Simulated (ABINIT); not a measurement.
The system is AlPt.

```
Pt Al
1.0
     3.09155    0.00000    0.00000
     0.00000    3.09155    0.00000
     0.00000    0.00000    3.09155
Pt Al
1 1
Direct
  0.50000 0.50000 0.50000
  0.00000 0.00000 0.00000
```

Measurements of this composition are mostly on another form, of space group No. 198.

Base run:

- Program: ABINIT 10.8.3 (patched build)
- Functional: WC
- Potentials or basis: JTH PAW PBE v2.0
- Cutoff: 517 eV
- k mesh: 9 × 9 × 9
- Occupations: fermi-dirac, width 0.05 eV
- Spin: no spin polarisation

Its results: band gap on the k mesh none (metal or under the smearing width); pressure -4.7 GPa.

Task: The run is repeated on the same cell with these changes: functional from WC to LDA. What comes out?

Result: Band gap on the k mesh none (metal or under the smearing width); pressure -9.1 GPa.

LDA binds more tightly than WC, so the same cell stands under less pressure.

Caveats: the PAW data sets were made with another functional, which shifts forces and pressure a little.

Wall times with 2 atoms in the input: LDA single point, 7.7 s; WC single point, 9.9 s. They ran on one thread of Intel Xeon 6975P-C (Granite Rapids). Launch command: `abinit run.abi > log 2>&1`. Each time covers all that its run computed. The hosts were shared, so the times are rough.
